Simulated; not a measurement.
Does Na3AuS2 in R-3c form from Au2S and Na2S?

Plane-wave DFT with scalar-relativistic PAW potentials, cutoff 420 eV, Γ-centred meshes chosen by cell and gap, Gaussian smearing with energies taken to zero width. Every cell was relaxed (cell and atoms) in a run of its own, within the symmetry of its start. Functional: PBE.

The ternary relaxed to R-3c, 12 atoms in the computed cell, a = 7.719 Å, c = 16.753 Å; sites (symmetry × multiplicity) Na .2 × 18, S 3. × 12, Au -3. × 6.

Total energies hold large constants for each element; a whole number of eV per atom of each element is taken off below, which cancels in a balanced reaction.

| compound | lowest structure computed | structures tried | V (Å³/atom) | gap on mesh (eV) | E (eV per formula unit, common shift removed) |
| --- | --- | --- | --- | --- | --- |
| Na3AuS2 | R-3c | 1 | 24.01 | 2.31 | -7.2282 |
| Au2S | Pn-3m | 5 | 25.19 | 1.98 | -0.9977 |
| Na2S | Fm-3m | 3 | 23.60 | 2.45 | -4.1430 |

Q: Balance the reaction and work out its energy at 0 K.

A: The balance is 1/2 Au2S + 3/2 Na2S → Na3AuS2. ΔE = -0.515 eV per formula unit, -86 meV/atom, and the volume changes by 0.1 %. The ternary lies below these binaries, so it can form from them; whether it is stable also hangs on other ternaries and on other oxidation states, which this balance leaves out. Against the elements it is bound by 0.92 eV/atom, 11 times the size of this reaction energy: most of the binding is already in the binaries, and stability is decided by the small rest. A lower form of a binary that wasn't tried would raise the value, and a lower form of the ternary would lower it.

Spin-orbit coupling is left out, which matters for the bands of heavy elements.

Cost: 6 timed runs behind this needed 2.2 to 40 s of wall time each (median 11 s), on 1 to 10 threads of various Arm Neoverse and Intel Xeon processors (where recorded). Launch command of the longest: `dft run input.yaml --threads 2 --pin off --max-ram 5120MiB --backend cpu --events-out ev --progress --plain --runs-dir out`. Some hosts were shared, so the times are rough. The program was a development build.
